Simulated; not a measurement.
Crystal: LaTe.

```xyz
2
Lattice="0.0000 3.2180 3.2180 3.2180 0.0000 3.2180 3.2180 3.2180 0.0000" Properties=species:S:1:pos:R:3 pbc="T T T"
La    0.0000    0.0000    0.0000
Te    3.2180    3.2180    3.2180
```

Base run:

```yaml
Program: an electronic-structure code
Functional: RPBE
Potentials_or_basis: built-in PAW
Cutoff: "420 eV (not typed: the program's choice for these potentials)"
k_mesh: 7 × 7 × 7
Occupations: fermi-dirac, width 0.05 eV
Spin: no spin polarisation
```

Its results: band gap on the k mesh none (metal or under the smearing width); pressure 2.9 GPa.

Q: The run is repeated on the same cell with these changes: functional from RPBE to revPBE. What comes out?

A: Band gap on the k mesh none (metal or under the smearing width); pressure 2.5 GPa.

Caveats: spin-orbit coupling is left out, which moves the levels of the heavy elements; the PAW data sets come from PBE, with cores solved anew for the run's functional, which leaves a small shift of forces and pressure.

Wall-clock times with 2 atoms in the input: RPBE band structure, 2.2 s; revPBE band structure, 2.2 s. They ran on 2 threads of Arm Neoverse V2. The times give a sense of scale, and aren't a controlled comparison. The hosts were shared, so the times are rough. The program was a development build.
